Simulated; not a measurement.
## CeSiIr, relaxation

input.yaml:

```yaml
crystal:
  lattice:
    - [6.393399, 0.0, 0.0]
    - [0.0, 6.393399, 0.0]
    - [0.0, 0.0, 6.393399]
  atoms:
    - { symbol: Si, position: [0.9089, 0.9089, 0.9089] }
    - { symbol: Si, position: [0.5911, 0.0911, 0.4089] }
    - { symbol: Si, position: [0.4089, 0.5911, 0.0911] }
    - { symbol: Si, position: [0.0911, 0.4089, 0.5911] }
    - { symbol: Ce, position: [0.6183, 0.6183, 0.6183] }
    - { symbol: Ce, position: [0.8817, 0.3817, 0.1183] }
    - { symbol: Ce, position: [0.1183, 0.8817, 0.3817] }
    - { symbol: Ce, position: [0.3817, 0.1183, 0.8817] }
    - { symbol: Ir, position: [0.32816, 0.32816, 0.32816] }
    - { symbol: Ir, position: [0.17184, 0.67184, 0.82816] }
    - { symbol: Ir, position: [0.82816, 0.17184, 0.67184] }
    - { symbol: Ir, position: [0.67184, 0.82816, 0.17184] }
kpoints:
  mp_grid: { grid: [4, 4, 4], shift: [0, 0, 0] }
magnetization:
  spin_polarized: false
scf:
  occupations: { method: fermi_dirac }
  lower_state_search: "off"
hamiltonian:
  pseudopotentials: { kind: paw }
  xc: pbe
basis:
  ecutwfc: 420
  fft_grid_basis: typed
relax:
  max_steps: 80
  cell: { p_target: 0.0 }
output:
  forces: true
  stress: true
  eigenvalues: true
  bader: true
  populations: true
  elf: true
  write_potential: true
  volumetric_format: npy
  dos:
    e_range: [-12, 8]
    de: 0.05
    projected: { site_lists: { Ce: [Ce], Ir: [Ir], Si: [Si] } }
checkpoint:
  read: saved_state
```

Launch command:

```bash
dft run input.yaml --threads 2 --pin off --max-ram 2560MiB --backend cpu --events-out ev --progress --plain --runs-dir out
```

Origin of the cell: a database entry, scaled a little.

The smearing width isn't typed, so it takes its default of 0.1 eV.

The saved state is a converged single point of the same cell.

Steps («new basis» is an SCF on plane waves selected anew at the same cell):

```csv
step,ΔF (meV/atom),max force component (eV/Å),P (GPa),volume (Å³),SCF iterations,step was
1,0.0,0.289,-2.44,261.33,6,accepted
2,-18.2,0.093,2.52,248.92,7,accepted
3,-22.3,0.078,0.61,252.41,7,accepted
4,-24.8,0.033,-0.31,253.38,7,accepted
5,-25.4,0.009,-0.22,252.93,7,accepted
6,-25.4,0.001,-0.01,252.44,6,accepted
7,-25.3,0.001,-0.01,252.44,6,new basis
```

Step 1, with forces in eV/Å:

```xyz
12
Lattice="6.393 0.000 0.000 0.000 6.393 0.000 0.000 0.000 6.393" Properties=species:S:1:pos:R:3:forces:R:3 pbc="T T T" step=1
Si    5.811    5.811    5.811    0.132    0.132    0.132
Si    3.779    0.582    2.614   -0.132   -0.132    0.132
Si    2.614    3.779    0.582    0.132   -0.132   -0.132
Si    0.582    2.614    3.779   -0.132    0.132   -0.132
Ce    3.953    3.953    3.953   -0.095   -0.095   -0.095
Ce    5.637    2.440    0.756    0.095    0.095   -0.095
Ce    0.756    5.637    2.440   -0.095    0.095    0.095
Ce    2.440    0.756    5.637    0.095   -0.095    0.095
Ir    2.098    2.098    2.098   -0.289   -0.289   -0.289
Ir    1.099    4.295    5.295    0.289    0.289   -0.289
Ir    5.295    1.099    4.295   -0.289    0.289    0.289
Ir    4.295    5.295    1.099    0.289   -0.289    0.289
```

Step 2, with forces in eV/Å:

```xyz
12
Lattice="6.291 0.000 0.000 0.000 6.291 0.000 0.000 0.000 6.291" Properties=species:S:1:pos:R:3:forces:R:3 pbc="T T T" step=2
Si    5.760    5.760    5.760    0.014    0.014    0.014
Si    3.676    0.530    2.615   -0.014   -0.014    0.014
Si    2.615    3.676    0.530    0.014   -0.014   -0.014
Si    0.530    2.615    3.676   -0.014    0.014   -0.014
Ce    3.860    3.860    3.860    0.092    0.092    0.092
Ce    5.576    2.431    0.715   -0.092   -0.092    0.092
Ce    0.715    5.576    2.431    0.092   -0.092   -0.092
Ce    2.431    0.715    5.576   -0.092    0.092   -0.092
Ir    1.996    1.996    1.996   -0.093   -0.093   -0.093
Ir    1.149    4.294    5.141    0.093    0.093   -0.093
Ir    5.141    1.149    4.294   -0.093    0.093    0.093
Ir    4.294    5.141    1.149    0.093   -0.093    0.093
```

Step 3, with forces in eV/Å:

```xyz
12
Lattice="6.320 0.000 0.000 0.000 6.320 0.000 0.000 0.000 6.320" Properties=species:S:1:pos:R:3:forces:R:3 pbc="T T T" step=3
Si    5.783    5.783    5.783    0.016    0.016    0.016
Si    3.697    0.537    2.623   -0.016   -0.016    0.016
Si    2.623    3.697    0.537    0.016   -0.016   -0.016
Si    0.537    2.623    3.697   -0.016    0.016   -0.016
Ce    3.893    3.893    3.893    0.058    0.058    0.058
Ce    5.587    2.427    0.733   -0.058   -0.058    0.058
Ce    0.733    5.587    2.427    0.058   -0.058   -0.058
Ce    2.427    0.733    5.587   -0.058    0.058   -0.058
Ir    2.003    2.003    2.003   -0.078   -0.078   -0.078
Ir    1.157    4.317    5.162    0.078    0.078   -0.078
Ir    5.162    1.157    4.317   -0.078    0.078    0.078
Ir    4.317    5.162    1.157    0.078   -0.078    0.078
```

Step 4, with forces in eV/Å:

```xyz
12
Lattice="6.328 0.000 0.000 0.000 6.328 0.000 0.000 0.000 6.328" Properties=species:S:1:pos:R:3:forces:R:3 pbc="T T T" step=4
Si    5.792    5.792    5.792    0.014    0.014    0.014
Si    3.699    0.535    2.628   -0.014   -0.014    0.014
Si    2.628    3.699    0.535    0.014   -0.014   -0.014
Si    0.535    2.628    3.699   -0.014    0.014   -0.014
Ce    3.934    3.934    3.934    0.033    0.033    0.033
Ce    5.558    2.394    0.770   -0.033   -0.033    0.033
Ce    0.770    5.558    2.394    0.033   -0.033   -0.033
Ce    2.394    0.770    5.558   -0.033    0.033   -0.033
Ir    1.977    1.977    1.977    0.025    0.025    0.025
Ir    1.187    4.351    5.141   -0.025   -0.025    0.025
Ir    5.141    1.187    4.351    0.025   -0.025   -0.025
Ir    4.351    5.141    1.187   -0.025    0.025   -0.025
```

Step 5, with forces in eV/Å:

```xyz
12
Lattice="6.324 0.000 0.000 0.000 6.324 0.000 0.000 0.000 6.324" Properties=species:S:1:pos:R:3:forces:R:3 pbc="T T T" step=5
Si    5.799    5.799    5.799   -0.001   -0.001   -0.001
Si    3.687    0.525    2.637    0.001    0.001   -0.001
Si    2.637    3.687    0.525   -0.001    0.001    0.001
Si    0.525    2.637    3.687    0.001   -0.001    0.001
Ce    3.953    3.953    3.953    0.009    0.009    0.009
Ce    5.534    2.372    0.791   -0.009   -0.009    0.009
Ce    0.791    5.534    2.372    0.009   -0.009   -0.009
Ce    2.372    0.791    5.534   -0.009    0.009   -0.009
Ir    1.976    1.976    1.976    0.006    0.006    0.006
Ir    1.187    4.349    5.138   -0.006   -0.006    0.006
Ir    5.138    1.187    4.349    0.006   -0.006   -0.006
Ir    4.349    5.138    1.187   -0.006    0.006   -0.006
```

Step 7, with forces in eV/Å:

```xyz
12
Lattice="6.320 0.000 0.000 0.000 6.320 0.000 0.000 0.000 6.320" Properties=species:S:1:pos:R:3:forces:R:3 pbc="T T T" step=7
Si    5.797    5.797    5.797    0.001    0.001    0.001
Si    3.683    0.523    2.637   -0.001   -0.001    0.001
Si    2.637    3.683    0.523    0.001   -0.001   -0.001
Si    0.523    2.637    3.683   -0.001    0.001   -0.001
Ce    3.956    3.956    3.956    0.001    0.001    0.001
Ce    5.524    2.364    0.796   -0.001   -0.001    0.001
Ce    0.796    5.524    2.364    0.001   -0.001   -0.001
Ce    2.364    0.796    5.524   -0.001    0.001   -0.001
Ir    1.974    1.974    1.974    0.000    0.000    0.000
Ir    1.186    4.346    5.134    0.000    0.000    0.000
Ir    5.134    1.186    4.346    0.000    0.000    0.000
Ir    4.346    5.134    1.186    0.000    0.000    0.000
```

```yaml
Free_energy_lowered_by: 25.3 meV/atom
Volume_change: -3.40 %
Final_pressure: -0.01 GPa
Relaxation_steps_listed: 7
```

Caveats: f shells without a U or exact exchange are poorly placed; no spin polarisation, so a magnetic state may lie lower; no spin-orbit coupling, though heavy elements are present; the relaxation held the start's symmetry, so the end may be a saddle point.

Time: 2.2 min on 2 threads of Intel(R) Xeon(R) Platinum 8488C (Sapphire Rapids), with other jobs on the host, peak memory 0.86 GiB, from a saved density.
